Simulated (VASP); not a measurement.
# Al2O3 (P-3m1) in VASP: notebook

Aim: see how the results for Al2O3 move with the level of theory and the settings. Levels: PBE, r2SCAN, SCAN, r2SCAN+rVV10. Tasks: electron localisation function, relaxation of cell and atoms, relaxation of the atoms.

Everything below comes from runs of VASP 6.6.1. Logs are shortened: lines on timing, memory, paths and dates and some standing lists are left out, and cuts for length are marked.

## Step 1: The crystal as given

The structure is trigonal, space group P-3m1 (No. 164). Conventional cell: a = 3.017 Å, b = 3.017 Å, c = 7.575 Å, α = 90.00°, β = 90.00°, γ = 120.00°. Al (site symmetry 3m) is surrounded by 4 O at 1.68 to 1.84 Å. Around O (site symmetry -3m) lie 2 Al at 1.68 Å. O (site symmetry 3m) is surrounded by 3 Al at 1.84 Å.

Measurements of this composition are mostly on another form, of space group No. 167.

## Step 2: Electron localisation function, PBE

Contents of INCAR:

```
SYSTEM = Al2O3
ALGO = Normal
EDIFF = 1E-7
ENCUT = 520
GGA = PE
ISIF = 2
ISMEAR = 0
LASPH = .True.
LCHARG = .True.
LELF = .True.
LREAL = .False.
LWAVE = .False.
NELM = 100
PREC = Accurate
SIGMA = 0.02
```

Contents of KPOINTS:

```
k-points
0
Gamma
  10 10 4
  0 0 0
```

Contents of POSCAR:

```
Al2O3
1.0
    3.0174825440      0.0000000000      0.0000000000
   -1.5087412720      2.6132165386      0.0000000000
    0.0000000000      0.0000000000      7.5746360022
Al O
2 3
Direct
    0.0000000000      0.0000000000      0.7220490000
    0.0000000000      0.0000000000      0.2779510000
    0.0000000000      0.0000000000      0.5000000000
    0.6666666667      0.3333333333      0.8005460000
    0.3333333333      0.6666666667      0.1994540000
```

Potentials or basis: VASP PAW PBE potentials, release 64 (Al, O).

Command:

```sh
cat potpaw_PBE.64/Al/POTCAR potpaw_PBE.64/O/POTCAR > POTCAR
mpirun -np 1 vasp_std > vasp.out
```

OUTCAR:

```text
SYSTEM = Al2O3
   EDIFF = 1E-7
   ENCUT = 520
   GGA = PE
   ISIF = 2
   ISMEAR = 0
   LASPH = .True.
   LREAL = .False.
   NELM = 100
   PREC = Accurate

 ion  position               nearest neighbor table
   1  0.000  0.000  0.722-   3 1.68   4 1.84   4 1.84   4 1.84   2 3.36
   2  0.000  0.000  0.278-   3 1.68   5 1.84   5 1.84   5 1.84   1 3.36
   3  0.000  0.000  0.500-   1 1.68   2 1.68
   4  0.667  0.333  0.801-   1 1.84   1 1.84   1 1.84
   5  0.333  0.667  0.199-   2 1.84   2 1.84   2 1.84

  LATTYP: Found a hexagonal cell.
 ALAT       =     3.0174825440
 C/A-ratio  =     2.5102501478

  Lattice vectors:

 A1 = (   3.0174825440,   0.0000000000,   0.0000000000)
 A2 = (  -1.5087412720,   2.6132165386,   0.0000000000)
 A3 = (   0.0000000000,   0.0000000000,   7.5746360022)

Analysis of symmetry for initial positions (statically):
=====================================================================
 Subroutine PRICEL returns:
 Original cell was already a primitive cell.

 Routine SETGRP: Setting up the symmetry group for a
 hexagonal supercell.

 Subroutine GETGRP returns: Found 12 space group operations
 (whereof 12 operations were pure point group operations)
 out of a pool of 24 trial point group operations.

The static configuration has the point symmetry D_3d.

Analysis of symmetry for dynamics (positions and initial velocities):
=====================================================================
 Subroutine PRICEL returns:
 Original cell was already a primitive cell.

 Routine SETGRP: Setting up the symmetry group for a
 hexagonal supercell.

 Subroutine GETGRP returns: Found 12 space group operations
 (whereof 12 operations were pure point group operations)
 out of a pool of 24 trial point group operations.

The dynamic configuration has the point symmetry D_3d.

 Subroutine INISYM returns: Found 12 space group operations
 (whereof 12 operations are pure point group operations),
 and found     1 'primitive' translations

----------------------------------------------------------------------------------------

                                     Primitive cell

  volume of cell :      59.7285

  direct lattice vectors                    reciprocal lattice vectors
     3.017482544  0.000000000  0.000000000     0.331402083  0.191335082  0.000000000
[... 94 lines left out ...]
   EDIFFG = 0.1E-05   stopping-criterion for IOM
   NSW    =      0    number of steps for IOM
   IBRION =     -1    ionic relax: 0-MD 1-quasi-New 2-CG
   NFREE  =      0    steps in history (QN), initial steepest desc. (CG)
   ISIF   =      2    stress and relaxation
   ISYM   =      2    0-nonsym 1-usesym 2-fastsym
   POTIM  = 0.5000    time-step for ionic-motion
   TEBEG  =    0.0;   TEEND  =   0.0 temperature during run
   PSTRESS=    0.0 pullay stress
   NELECT =      24.0000    total number of electrons
   NUPDOWN=      -1.0000    fix difference up-down
   EMIN   =  10.00;   EMAX   =-10.00  energy-range for DOS
   EFERMI =   0.00;   METHOD = LEGACY
   ISMEAR =     0;   SIGMA  =   0.02  broadening in eV -4-tet -1-fermi 0-gaus
   EFERMI_NEDOS =   21; number of points for ismear=-14 and -15
   IALGO  =     38    algorithm
   IMIX   =      4    mixing-type and parameters
     AMIX     =   0.40;   BMIX     =  1.00
     AMIX_MAG =   1.60;   BMIX_MAG =  1.00
  volume/ion in A,a.u.               =      11.95        80.61
  Fermi-wavevector in a.u.,A,eV,Ry     =   1.208049  2.282882 19.856107  1.459383
  Thomas-Fermi vector in A             =   2.343669
   LORBIT       =      0    0 simple, 1 ext, 2 COOP (PROOUT), +10 PAW based schemes
   GGA     = PE    functional components
   LHFCALC =     F    Hartree Fock is set to
   AEXX    =    0.0000 exact exchange contribution
   IVDW    =     0    specifies the selected vdW correction
   LEPSILON=     F    determine dielectric tensor
   LRPA    =     F    only Hartree local field effects (RPA)
 non-spin polarized calculation
 Gauss-broadening in eV      SIGMA  =   0.02
  energy-cutoff  :      520.00
  volume of cell :       59.73
 maximum number of plane-waves:      1632
 NGX is ok and might be reduce to    24
   NGX = 11   NGY = 11   NGZ = 29

 number of electron      24.0000012 magnetization

 Free energy of the ion-electron system (eV)
  ---------------------------------------------------
  ext. energy  EPLUGINS =         0.00000000
  ---------------------------------------------------
  free energy    TOTEN  =       -36.19195444 eV

  energy without entropy =      -36.19195444  energy(sigma->0) =      -36.19195444

 E-fermi :   3.9767     XC(G=0):  -9.7007

 val. band max:        3.8603103486   @ k =   0.0000   0.0000   0.0000
 cond. band min:       6.1465040275   @ k =   0.0000   0.0000   0.0000
 fundamental gap:      2.2861936789
 Fermi energy:         3.9766628113

 k-point     1 :       0.0000    0.0000    0.0000
  band No.  band energies     occupation
      1     -15.7728      2.00000
      2     -15.5828      2.00000
      3     -13.0118      2.00000
      4      -1.9968      2.00000
      5      -0.6364      2.00000
      6       0.1166      2.00000
[... 433 lines left out ...]
      3     -12.5891      2.00000
      4      -3.4755      2.00000
      5      -3.0992      2.00000
      6      -0.5420      2.00000
[... 8 lines left out ...]
     15      12.0324      0.00000
     16      12.5682      0.00000

 [... further k-points ...]

------------------------ aborting loop because EDIFF is reached ----------------------------------------

  FORCE on cell =-STRESS in cart. coord.  units (eV):
  Direction    XX          YY          ZZ          XY          YZ          ZX
  --------------------------------------------------------------------------------------
  -------------------------------------------------------------------------------------
  Total       -0.2652843     -0.2652843     -0.0789071      0.0000000     -0.0000000      0.0000000
  in kB       -7.1160711     -7.1160711     -2.1166285      0.0000000     -0.0000000      0.0000000
  external PRESSURE =      -5.4495902 kB  Pullay stress =       0.0000000 kB

 VOLUME and BASIS-vectors are now :
 -----------------------------------------------------------------------------
  energy-cutoff  :      520.00
  volume of cell :       59.73
      direct lattice vectors                 reciprocal lattice vectors
     3.017482544  0.000000000  0.000000000     0.331402083  0.191335082  0.000000000
    -1.508741272  2.613216539  0.000000000     0.000000000  0.382670163  0.000000000
     0.000000000  0.000000000  7.574636002     0.000000000  0.000000000  0.132019545

 POSITION                                       TOTAL-FORCE (eV/Angst)
 -----------------------------------------------------------------------------------
      0.00000      0.00000      5.46926        -0.000000     -0.000000     -0.075812
      0.00000      0.00000      2.10538         0.000000      0.000000      0.075812
      0.00000      0.00000      3.78732        -0.000000      0.000000      0.000000
      1.50874      0.87107      6.06384        -0.000000      0.000000     -0.091255
     -0.00000      1.74214      1.51079         0.000000      0.000000      0.091255
 -----------------------------------------------------------------------------------
    total drift:                                0.000000      0.000000     -0.000000

  FREE ENERGIE OF THE ION-ELECTRON SYSTEM (eV)
  ---------------------------------------------------
  free  energy   TOTEN  =       -36.1919544442 eV

  energy  without entropy=      -36.1919544442  energy(sigma->0) =      -36.19195444
```

Run time: 18 s. Hardware: 1 thread of Intel Xeon 6975P-C (Granite Rapids), shared host; peak memory 0.19 GiB.

What came out:

```
Free energy            : -36.1920 eV
Pressure               : -0.5 GPa
Largest force          : 0.091 eV/Å
Band gap on the k mesh : 2.29 eV, direct
```

Forces in eV/Å, atoms in the order of the input:
```
Al   0.000  0.000 -0.076
Al   0.000  0.000  0.076
O    0.000  0.000  0.000
O    0.000  0.000 -0.091
O    0.000  0.000  0.091
```

## Step 3: Relaxation of cell and atoms, r2SCAN

Contents of INCAR:

```
PREC = Accurate ; ENCUT = 600
EDIFF = 1E-6 ; ISMEAR = 0
SIGMA = 0.05 ; LREAL = F
LASPH = T ; NELM = 60
ALGO = Normal ; ISIF = 3
LWAVE = F ; LCHARG = F
METAGGA = R2SCAN ; LMIXTAU = T
IBRION = 2 ; NSW = 40
EDIFFG = -0.01
```

Contents of KPOINTS:

```
Automatic mesh
0
Gamma
  10 10 4
```

POSCAR is that of step 2.

Potentials or basis: VASP PAW PBE potentials, release 64 (Al, O).

Command:

```sh
cat potpaw_PBE.64/Al/POTCAR potpaw_PBE.64/O/POTCAR > POTCAR
mpirun -np 1 vasp_std > vasp.out
```

Wall time 7.2 min (1 thread of Intel Xeon 6975P-C (Granite Rapids), shared host); peak memory 0.22 GiB.

It converged, with:

| Quantity | Value |
| --- | --- |
| Free energy | -46.6652 eV |
| Relaxed volume | 11.57 Å³/atom |
| Relaxed cell | a = 2.984 Å, b = 2.984 Å, c = 7.503 Å, α = 90.00°, β = 90.00°, γ = 120.00° |
| Space group after relaxing (to 0.05 Å) | P-3m1 (No. 164) |
| Energy gained by relaxing | 7.9 meV/atom |
| Ionic steps | 7 |
| Pressure after relaxing | 0.0 GPa |
| Band gap on the k mesh | 3.12 eV, direct |

Forces in eV/Å, atoms in the order of the input:
```
Al   0.000  0.000  0.000
Al   0.000  0.000  0.000
O    0.000  0.000  0.000
O    0.000  0.000  0.003
O    0.000  0.000 -0.003
```

The path:
```csv
step,energy change (eV),largest force (eV/Å),pressure (GPa),volume (Å³)
1,0.0000,0.4155,-5.79,59.73
2,0.0060,0.5787,6.94,56.07
3,-0.0383,0.2107,-0.05,57.92
4,-0.0338,0.4968,0.05,57.73
5,-0.0394,0.0147,-0.03,57.86
6,-0.0394,0.0134,-0.04,57.86
7,-0.0394,0.0029,0.00,57.85
```

Final structure:
```
Al O
1.0
     2.98369    0.00000    0.00000
    -1.49184    2.58395    0.00000
     0.00000    0.00000    7.50318
Al O
2 3
Direct
  0.00000 0.00000 0.72207
  0.00000 0.00000 0.27793
  0.00000 0.00000 0.50000
  0.66667 0.33333 0.79923
  0.33333 0.66667 0.20077
```

Levels at points of the mesh, in eV from the valence-band top:
```csv
k point,band 9,band 10,band 11,band 12,band 13,band 14,band 15,band 16
"(0.00, 0.00, 0.00)",-4.00,-2.53,0.00,0.00,3.12,5.27,8.24,11.55
"(0.50, 0.00, 0.00)",-3.69,-3.37,-1.90,-0.52,5.32,7.10,9.10,10.07
"(0.00, 0.00, 0.50)",-3.91,-3.29,0.00,0.00,4.04,4.28,9.19,9.62
"(0.50, 0.00, 0.50)",-3.61,-3.59,-1.83,-0.52,5.86,6.35,9.22,9.50
```

Caveat: the PAW data sets were made with another functional, which shifts forces and pressure a little.

[end of part 1 of 2]
